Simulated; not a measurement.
MgTe:

```xyz
2
Lattice="0.0000 2.9724 2.9724 2.9724 0.0000 2.9724 2.9724 2.9724 0.0000" Properties=species:S:1:pos:R:3 pbc="T T T"
Te    2.9724    2.9724    2.9724
Mg    0.0000    0.0000    0.0000
```

The cell comes from a database or a generator and needn't be the stable form of this composition.

Base run:

* Program: an electronic-structure code
* Functional: HSE06
* Potentials or basis: all-electron PAW datasets made for the crystal
* Cutoff: 270 eV (chosen from the basis error)
* k mesh: 6 × 6 × 6
* Occupations: fermi-dirac, width 0.05 eV
* Spin: no spin polarisation

Its results: band gap on the k mesh 1.07 eV, indirect (least direct gap 3.05 eV); pressure -0.3 GPa.

Task: The run is repeated on the same cell with these changes: functional from HSE06 to PBE; cutoff from 270 eV (chosen from the basis error) to 240 eV (chosen from the basis error). What comes out?

Result: Band gap on the k mesh 0.45 eV, indirect (least direct gap 2.19 eV); pressure 0.8 GPa.

HSE06 gives the wider gap, since exact exchange removes part of the self-interaction.

Caveats: spin-orbit coupling is left out, which moves the levels of the heavy elements.

A k mesh can miss the band edges.

Wall times with 2 atoms in the input: PBE single point, 4.2 s; HSE06 single point, 3 min. They ran on one thread of Arm Neoverse V1. The times give a sense of scale, and aren't a controlled comparison. The hosts were shared, so the times are rough. The program was a development build.
